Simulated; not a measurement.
**What moves the field gradients of Ti3Zn2O8?**

Cell of run 1: a Materials Project structure (computed, not necessarily an observed phase), atoms as given.

```cif
data_Ti3Zn2O8
_symmetry_space_group_name_H-M 'P6_3mc'
_symmetry_Int_Tables_number 186
_cell_length_a 5.9669
_cell_length_b 5.9669
_cell_length_c 9.5532
_cell_angle_alpha 90.000
_cell_angle_beta 90.000
_cell_angle_gamma 120.000
loop_
_atom_site_label
_atom_site_type_symbol
_atom_site_symmetry_multiplicity
_atom_site_Wyckoff_symbol
_atom_site_fract_x
_atom_site_fract_y
_atom_site_fract_z
Ti Ti 6 c 0.8373 0.1627 0.7435
Zn7 Zn 2 b 0.3333 0.6667 0.5288
Zn9 Zn 2 b 0.3333 0.6667 0.9177
O11 O 6 c 0.1629 0.3259 0.6457
O17 O 6 c 0.4819 0.9639 0.3656
O21 O 2 a 0.0000 0.0000 0.8498
O23 O 2 b 0.6667 0.3333 0.6329
```

One atom of each set is listed.

All runs are DFT with the program (plane waves and PAW, scalar-relativistic unless spin–orbit coupling is named, Γ-centred meshes, Fermi–Dirac smearing where given) in this cell.

Run 1: PBE, atoms as given; 420 eV, 5×5×3 k-points, smearing 0.02 eV.
Run 2: r2SCAN, atoms as given; 500 eV, 5×5×3 k-points, smearing 0.02 eV.
Run 3: PBE, gradients read without the response of the cores, atoms as given; 420 eV, 5×5×3 k-points, smearing 0.02 eV.

Task: What does each run give, and what moves the gradients most?

Result: 

| run | Zn9 V_zz (η) | O11 V_zz (η) | O17 V_zz (η) | O23 V_zz (η) |
| --- | --- | --- | --- | --- |
| 1 | 3.85 (0.00) | 2.99 (0.64) | 3.16 (0.14) | 2.26 (0.00) |
| 2 | 3.93 (0.00) | 2.88 (0.85) | 3.05 (0.32) | 1.99 (0.00) |
| 3 | 3.64 (0.00) | 3.08 (0.65) | 3.24 (0.14) | 2.32 (0.00) |

V_zz in 10²¹ V/m²; 4 of the 7 sets of like atoms are followed. Against run 1, the gradient tensors on these sites move by at most 0.39 in run 2 (O17), 0.21 in run 3 (Zn9). Taken one at a time, the functional (r2SCAN with its higher cutoff) moves the tensors on these sites by up to 0.39 (largest principal value of the change, on O17), the response of the cores by 0.21 (Zn9).

With these PAW files V_zz is typically within 2 to 3 % of all-electron values, but misses above 10 % occur on Zn. In run 2 the atoms aren't at the calculated equilibrium (largest force 0.49 eV/Å). The cell isn't the equilibrium one in run 2 (calculated pressure -7 GPa), and the entry's cell may itself be off.

Cost: 3 timed runs behind this (inputs of 26 atoms) needed 71 s to 2.4 min of wall time each, on one thread of Arm Neoverse V1. Launch command: `dft run input.yaml --threads 1 --pin off --max-ram 2560MiB --backend cpu --events-out ev --progress --plain --runs-dir out`. The hosts were shared with other jobs. The program was a development build.
